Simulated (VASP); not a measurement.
The system is BeH2O2 (Behoite (deuterated)).

```
CELL_PARAMETERS angstrom
4.53560 0.00000 0.00000
0.00000 4.63170 0.00000
0.00000 0.00000 7.03790
ATOMIC_POSITIONS crystal
Be 0.04269 0.69228 0.62604
Be 0.45731 0.30772 0.12604
Be 0.54269 0.80772 0.37396
Be 0.95731 0.19228 0.87396
H 0.27625 0.08944 0.57873
H 0.22375 0.91056 0.07873
H 0.77625 0.41056 0.42127
H 0.72375 0.58944 0.92127
H 0.35264 0.41076 0.78477
H 0.14736 0.58924 0.28477
H 0.85264 0.08924 0.21523
H 0.64736 0.91076 0.71523
O 0.17132 0.11458 0.05660
O 0.32868 0.88542 0.55660
O 0.67132 0.38542 0.94340
O 0.82868 0.61458 0.44340
O 0.15570 0.39383 0.72573
O 0.34430 0.60617 0.22573
O 0.65570 0.10617 0.27427
O 0.84430 0.89383 0.77427
```

The cell isn't the ideal one: ions relaxed at fixed cell.

Base run:

- Program: VASP 6.6.1
- Functional: PBE
- Potentials or basis: VASP PAW PBE potentials, release 64 (Be, H, O)
- Cutoff: 520 eV
- k mesh: 5 × 5 × 3
- Occupations: fermi-dirac, width 0.02 eV
- Spin: no spin polarisation

Its results: band gap on the k mesh 5.71 eV, direct; pressure 0.7 GPa; largest force 0.101 eV/Å.

Problem. The run is repeated on the same cell with these changes: functional from PBE to r2SCAN; further incar settings from LREAL = Auto; ALGO = Fast; EDIFF = 1e-06; NBANDS = 48 to LREAL = Auto; ALGO = Normal; EDIFF = 1e-08; NBANDS = 48. What comes out?

Solution. Band gap on the k mesh 6.21 eV, direct; pressure -3.1 GPa; largest force 0.288 eV/Å.

Caveats: an odd mesh through Γ misses points on the zone boundary, where band edges often lie; the PAW data sets were made with another functional, which shifts forces and pressure a little (some runs).

Cost: of two timed runs behind this (inputs of 20 atoms), the shorter took 80 s of wall time and the longer 4.1 min, on one MPI rank of Intel Xeon 6975P-C (Granite Rapids). Among them: PBE single point, 80 s. Launch command: `mpirun -np 1 vasp_std > vasp.out`. The hosts were shared, so the times are rough.
